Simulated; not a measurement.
**Calculated quadrupolar parameters for Ca2Ga2GeO7**

The cell is a Materials Project structure (computed, not necessarily an observed phase), taken as it stands.

Space group P2_1 (No. 4); a = 5.2579, b = 7.9799, c = 7.9953 Å, β = 90.02°.

| site | Wyckoff | site symmetry | x | y | z |
| --- | --- | --- | --- | --- | --- |
| Ca1 | 2a | 1 | 0.5157 | 0.6582 | 0.5755 |
| Ca3 | 2a | 1 | 0.5138 | 0.3357 | 0.8963 |
| Ga5 | 2a | 1 | 0.0001 | 0.5005 | 0.2528 |
| Ga7 | 2a | 1 | 0.9671 | 0.8551 | 0.3954 |
| Ge | 2a | 1 | 0.9577 | 0.1437 | 0.1063 |
| O11 | 2a | 1 | 0.1987 | 0.5057 | 0.7519 |
| O13 | 2a | 1 | 0.3091 | 0.8602 | 0.3864 |
| O15 | 2a | 1 | 0.2875 | 0.1413 | 0.1051 |
| O17 | 2a | 1 | 0.2043 | 0.5920 | 0.0840 |
| O19 | 2a | 1 | 0.2123 | 0.4088 | 0.4103 |
| O21 | 2a | 1 | 0.7853 | 0.6626 | 0.3343 |
| O23 | 2a | 1 | 0.7984 | 0.3361 | 0.1521 |

One atom of each set is listed.

Method: Kohn–Sham DFT, r2SCAN, plane waves and PAW, scalar-relativistic, 500 eV cutoff, Γ-centred 4×3×3 k-points, Fermi–Dirac smearing 0.02 eV.

V_zz is the principal component of the electric field gradient with the largest magnitude, η = (V_xx − V_yy)/V_zz and C_Q = eQV_zz/h.

43Ca: I = 7/2, Q = -40.80 mb; ⁷¹Ga: I = 3/2, Q = 107.0 mb; ⁷³Ge: I = 9/2, Q = -196.0 mb; 17O: I = 5/2, Q = -25.58 mb. Quadrupole moments are those of Pyykkö's year-2017 table.

Task: Give the quadrupolar parameters of the distinct sites.

Result: 

| site | atoms | first shell | V_xx, V_yy, V_zz (10²¹ V/m²) | η | C_Q (MHz) |
| --- | --- | --- | --- | --- | --- |
| Ca1 | 2 | 8 O at 2.39–3.08 Å | 1.19, 2.17, -3.36 | 0.29 | 3.31 |
| Ca3 | 2 | 8 O at 2.43–3.01 Å | 0.89, 2.03, -2.91 | 0.39 | 2.88 |
| Ga5 | 2 | 4 O at 1.83–1.87 Å | -0.17, -3.56, 3.73 | 0.91 | 9.65 |
| Ga7 | 2 | 4 O at 1.80–1.89 Å | 2.22, 6.52, -8.73 | 0.49 | -22.6 |
| Ge | 2 | 4 O at 1.73–1.79 Å | 3.61, 4.19, -7.80 | 0.07 | 37.0 |
| O11 | 2 | 1 Ge at 1.78 Å, 1 Ga at 1.89 Å, angle 125°; also 2 Ca at 2.43–2.50 Å | -1.51, -5.67, 7.18 | 0.58 | -4.44 |
| O13 | 2 | 1 Ga at 1.80 Å; also 3 Ca at 2.45–2.57 Å | -3.09, -4.01, 7.11 | 0.13 | -4.40 |
| O15 | 2 | 1 Ge at 1.73 Å; also 3 Ca at 2.57–2.76 Å | -4.46, -5.95, 10.41 | 0.14 | -6.44 |
| O17 | 2 | 1 Ge at 1.79 Å, 1 Ga at 1.87 Å, angle 115°; also 2 Ca at 2.45–3.01 Å | -0.62, -6.65, 7.28 | 0.83 | -4.50 |
| O19 | 2 | 2 Ga at 1.83–1.87 Å, angle 111°; also 2 Ca at 2.46–2.87 Å | 0.70, 4.72, -5.42 | 0.74 | 3.35 |
| O21 | 2 | 2 Ga at 1.84–1.87 Å, angle 111°; also 2 Ca at 2.39–2.79 Å | 0.68, 4.67, -5.35 | 0.75 | 3.31 |
| O23 | 2 | 1 Ge at 1.79 Å, 1 Ga at 1.87 Å, angle 115°; also 2 Ca at 2.53–3.08 Å | -0.40, -6.83, 7.24 | 0.89 | -4.48 |

At O19 and O21 V_zz stands upright on the plane of its two bonds (within 5°) in each case. At O13 V_zz points along its bond to Ga (within 4°). At O15 V_zz points along its bond to Ge (within 1°).

At this cell the principal stresses reach 5 GPa in size with r2SCAN, which can matter for small gradients. The largest force is 0.5 eV/Å, so the atoms aren't at the calculated equilibrium and relaxing them would move these values.

Timing: the run behind this (24 atoms in its input) took 3.8 min of wall time on one thread of Arm Neoverse V1. Command: `dft run input.yaml --threads 1 --pin off --max-ram 2560MiB --backend cpu --events-out ev --progress --plain --runs-dir out`. The host was shared, so the time is rough. The program was a development build.
